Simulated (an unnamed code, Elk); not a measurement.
# Core levels of MgB₂

```
Mg B
1.0
     3.08500    0.00000    0.00000
    -1.54250    2.67169    0.00000
     0.00000    0.00000    3.52300
Mg B
1 2
Direct
  0.00000 0.00000 0.00000
  0.33333 0.66667 0.50000
  0.66667 0.33333 0.50000
```

Atoms are numbered in the order listed.

The cell is COD entry 1000026, as deposited and not checked against the literature; nothing was relaxed.

The calculation used DFT, PBE, all-electron APW+lo, Dirac cores, scalar-relativistic bands (Elk 11.2.3 with local patches).

The runs use a Γ-centred 12×12×9 k mesh, Fermi–Dirac smearing of 0.0816 eV, R·Kmax = 8 on the mean sphere radius, lmax = 10, no spin polarisation; local orbitals for empty d or f shells were added to the species files; the unnamed code's LAPW agrees with Elk's plain run of this crystal in finding no gap (where the two part, Elk's levels and gaps are left out).

Levels are Kohn–Sham eigenvalues in eV below the Fermi level. Cores are solved by the Dirac equation on point nuclei, without Breit or QED terms; the bands are scalar-relativistic. These are initial-state values: measured binding energies are usually larger (except deep s levels of the heaviest atoms), while splittings and shifts carry over better.

Mg1 (sphere radius 1.87 bohr, 10.23 e inside): 1s 1254.73
B2 (sphere radius 1.53 bohr, 3.39 e inside): 1s 172.21

Shifts from these values (positive: deeper below the Fermi level) under changes of the run:

| change | Mg1 1s (eV) | B2 1s (eV) |
| --- | --- | --- |
| volume scaled by 0.96 | -0.13 | -0.18 |
| volume scaled by 0.99 | -0.03 | -0.04 |
| volume scaled by 1.02 | +0.07 | +0.08 |
| volume scaled by 1.06 | +0.19 | +0.25 |
| volume scaled by 0.94 | -0.20 | -0.27 |
| volume scaled by 0.98 | -0.07 | -0.09 |
| volume scaled by 1.01 | +0.03 | +0.04 |
| volume scaled by 1.04 | +0.13 | +0.17 |

Wall time of the runs with 3 atoms in the input: unnamed code, 33 s. They ran on one thread of various AMD EPYC, Arm Neoverse and Intel Xeon processors. Each time covers all that its run computed. The hosts were shared, and the unnamed code was a development build.
